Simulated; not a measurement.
The system is Sc2BC2.

```xyz
5
Lattice="-1.6629 1.6629 5.3370 1.6629 -1.6629 5.3370 1.6629 1.6629 -5.3370" Properties=species:S:1:pos:R:3 pbc="T T T"
Sc    0.0000    0.0000    6.9639
Sc    0.0000    0.0000    3.7102
C     0.0000    0.0000    9.1994
C     0.0000    0.0000    1.4747
B     0.0000    0.0000    0.0000
```

Base run:

| Item | Value |
| --- | --- |
| Program | unnamed code |
| Functional | LDA |
| Potentials or basis | built-in PAW |
| Cutoff | 420 eV (not typed: the program's choice for these potentials) |
| k mesh | 11 × 11 × 11 |
| Occupations | fermi-dirac, width 0.05 eV |
| Spin | no spin polarisation |
| Hubbard terms | Sc d U = 8 eV |

Its results: band gap on the k mesh none (metal or under the smearing width); pressure 5.2 GPa; largest force 0.613 eV/Å.

Q: After a change of settings the same cell gave: band gap on the k mesh none (metal or under the smearing width); pressure -4.5 GPa; largest force 0.131 eV/Å. Which change was it?
A. hubbard terms from Sc d U = 8 eV to none; hubbard projectors from ortho-atomic (the default) to none
B. hubbard terms from Sc d U = 8 eV to Sc d U = 2 eV
C. hubbard terms from Sc d U = 8 eV to Sc d U = 3 eV

A: B.

Caveats: U without spin polarisation on a metal has little footing; the PAW data sets come from PBE, with cores solved anew for the run's functional, which leaves a small shift of forces and pressure; the U is typed as a test and isn't derived for this compound; the density of states is complete only up to the lowest level of the last band computed.

Timing: 8 timed runs behind this (inputs of 5 atoms) took 17 to 25 s of wall time each (median 21 s), on 2 threads of Arm Neoverse V2. Launch command: `dft run input.yaml --threads 2 --pin off --max-ram 5632MiB --backend cpu --events-out ev --progress --plain --runs-dir out`. The hosts were shared, and the program was a development build.
